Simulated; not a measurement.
Here is a calculation.

File input.yaml:

```yaml
crystal:
  lattice:
    - [0.0, 3.10005, 3.10005]
    - [3.10005, 0.0, 3.10005]
    - [3.10005, 3.10005, 0.0]
  atoms:
    - { symbol: Ba, position: [0.0, 0.0, 0.0] }
    - { symbol: F, position: [0.75, 0.75, 0.75] }
    - { symbol: F, position: [0.25, 0.25, 0.25] }
hamiltonian:
  xc: pbe
  pseudopotentials: { kind: paw }
kpoints:
  mp_grid: { grid: [8, 8, 8] }
scf:
  occupations: { method: fermi_dirac, width: 0.05 }
output:
  forces: true
  stress: true
  eigenvalues: true
  write_density: true
  write_potential: true
  elf: true
  volumetric_format: npy
relax:
  f_tol: 0.01
  max_steps: 40
  cell: { stress_tol: 0.05 }
```

Potentials or basis: built-in PAW.

Launch:

```console
$ dft run input.yaml --threads 2 --pin off --max-ram 5632MiB --backend cpu --events-out ev --progress --plain --runs-dir out
```

**Question.** Estimate the relaxed cell.

**Answer.** a = 4.417 Å, b = 4.417 Å, c = 4.417 Å, α = 60.00°, β = 60.00°, γ = 60.00°.

**Question.** Predict the band gap on the k mesh.

**Answer.** 6.73 eV, indirect (least direct gap 6.82 eV).

**Question.** What does it give for the space group after relaxing (to 0.05 Å)?

**Answer.** Fm-3m (No. 225).

Final structure:
```yaml
crystal:
  lattice:
    - [0.00000, 3.12300, 3.12300]
    - [3.12300, 0.00000, 3.12300]
    - [3.12300, 3.12300, 0.00000]
  atoms:
    - { symbol: Ba, position: [0.00000, 0.00000, 0.00000] }
    - { symbol: F, position: [0.75000, 0.75000, 0.75000] }
    - { symbol: F, position: [0.25000, 0.25000, 0.25000] }
```

Caveat: the plane-wave basis is chosen anew once the cell has moved, so the energies of steps on either side of that aren't comparable; spin-orbit coupling is left out, which moves the levels of the heavy elements. A k mesh can miss the band edges.

The PBE cell relaxation behind this (3 atoms in its input) took 6.8 s of wall time on 2 threads of Arm Neoverse V1, with a peak memory of 0.34 GiB. The host was shared, and the program was a development build.
